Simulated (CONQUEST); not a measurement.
Runs of CONQUEST 1.3 on LaC2. The structure is tetragonal, space group I4/mmm (No. 139). Conventional cell: a = 3.934 Å, b = 3.934 Å, c = 6.572 Å, α = 90.00°, β = 90.00°, γ = 90.00°. Around La (site symmetry 4/mmm) lie 10 C at 2.65 to 2.85 Å. Around C (site symmetry 4mm) lie 1 C at 1.27 Å. 

```csv
task,level,potentials or basis,spin,cell,k mesh,smearing,SCF tolerance,ensemble,temperature,max steps of the ions,other keys,mesh quality,gap on the mesh (eV),pressure (GPa),largest force (eV/Å)
single point,PBE,"PseudoDojo NC PBE, DZP, grid cutoff 120 Ha",off,"atoms moved at random, drawn with an rms of 0.05 Å",7 × 7 × 4,fermi-dirac 0.05 eV,1e-06,-,-,-,-,not flagged,none,6.4,1.70
single point,PBE,"PseudoDojo NC PBE, DZP, grid cutoff 120 Ha",off,as given,7 × 7 × 4,fermi-dirac 0.05 eV,1e-06,-,-,-,-,not flagged,none,7.4,(b)
single point,LDA,"PseudoDojo NC PBE, SZP, grid cutoff 100 Ha","collinear, zero start",as given,5 × 5 × 3,fermi-dirac 0.2 eV,1e-06,-,-,-,General.EnergyUnits = eV,not flagged,none,5.5,4.47
density of states,LDA,"PseudoDojo NC PBEsol, SZP, grid cutoff 100 Ha",off,as given,5 × 5 × 3,fermi-dirac 0.05 eV,1e-06,-,-,-,-,not flagged,none,-,-
single point,LDA,"PseudoDojo NC PBEsol, DZ, grid cutoff 80 Ha",off,volume scaled by 1.08,5 × 5 × 3,methfessel-paxton of order 1 0.2 eV,1e-06,-,-,-,-,not flagged,none,-6.2,(a)
```

Task: Estimate the missing entries.

Result: (a) 1.62; (b) 2.64.

Caveats: the basis of atomic orbitals isn't converged, which shifts pressures, moduli and gaps; the potentials were made for another functional, which shifts forces and pressure (some runs); the atomic basis is small (some runs); the box holds several primitive cells, so bands are folded and the points are those of the box's own zone (some runs); forces of over 1 eV/Å show positions far from the minimum, so gaps and moduli don't describe the material at rest (some runs).

A k mesh can miss the band edges, and the runs leave out spin-orbit coupling on La.

A gap of «none» marks a metal or a gap under the smearing width.

Run times: 5 timed runs behind this took 12 s to 2.1 min of wall time each (median 37 s), on one thread of AMD EPYC 9R45 (Zen 5) or Intel Xeon 6975P-C (Granite Rapids). Among them: LDA single point (2 runs), 12 to 37 s each; PBE single point (2 runs), 1.9 to 2.1 min each. Launch command of the longest: `Conquest`. The times give a sense of scale, and aren't a controlled comparison. The hosts were shared with other jobs, which can slow a run.
